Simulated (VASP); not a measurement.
Crystal: CsGeI3.

```
CELL_PARAMETERS angstrom
4.20863 2.42985 3.56159
-4.20863 2.42985 3.56159
0.00000 -4.85971 3.56159
ATOMIC_POSITIONS crystal
I 0.50693 0.99874 0.50693
I 0.50693 0.50693 0.99874
I 0.99874 0.50693 0.50693
Cs 0.01000 0.01000 0.01000
Ge 0.53943 0.53943 0.53943
```

| Quantity | Value |
| --- | --- |
| Program | VASP 6.6.1 |
| Task | relaxation of cell and atoms |
| Functional | PBE |
| Potentials or basis | VASP PAW PBE potentials, release 64 (I, Cs_sv, Ge_d) |
| Cutoff | 600 eV |
| k mesh | 3 × 3 × 3 |
| Occupations | fermi-dirac, width 0.1 eV |
| Spin | no spin polarisation |

At the start: pressure 0.3 GPa; volume 43.71 Å³/atom.

Task: How do energy, volume and symmetry change on relaxing?

Result: Over 13 steps the energy falls by 4.7 meV/atom and the volume is 42.56 Å³/atom (-2.6 %); space group R3m (No. 160, to 0.05 Å).

Step by step:
| step | energy change (eV) | largest force (eV/Å) | pressure (GPa) | volume (Å³) |
| --- | --- | --- | --- | --- |
| 1 | 0.0000 | 0.2798 | 0.30 | 218.53 |
| 2 | -0.0089 | 0.1494 | -0.02 | 221.15 |
| 3 | -0.0098 | 0.0937 | -0.17 | 222.42 |
| 4 | -0.0123 | 0.0887 | -0.15 | 221.31 |
| 5 | -0.0180 | 0.0769 | -0.05 | 218.01 |
| 6 | -0.0198 | 0.0772 | 0.23 | 211.49 |
| 7 | -0.0207 | 0.0774 | 0.11 | 213.93 |
| 8 | -0.0222 | 0.0320 | -0.05 | 214.70 |
| 9 | -0.0222 | 0.0329 | -0.05 | 214.73 |
| 10 | -0.0229 | 0.0262 | -0.02 | 213.97 |
| 11 | -0.0235 | 0.0113 | 0.06 | 212.31 |
| 12 | -0.0237 | 0.0082 | -0.05 | 213.05 |
| 13 | -0.0237 | 0.0087 | 0.02 | 212.80 |

Final structure:
```
I Cs Ge
1.0
     4.21438    2.43317    3.45873
    -4.21438    2.43317    3.45873
     0.00000   -4.86635    3.45873
I Cs Ge
3 1 1
Direct
  0.50958 0.00836 0.50958
  0.50958 0.50958 0.00836
  0.00836 0.50958 0.50958
  0.01013 0.01013 0.01013
  0.52439 0.52439 0.52439
```

The PBE cell relaxation behind this (5 atoms in its input) needed 2.3 min of wall time on one MPI rank of Intel Xeon 6975P-C (Granite Rapids). The command was `mpirun -np 1 vasp_std > vasp.out`. The host was shared with other jobs, which can slow a run.
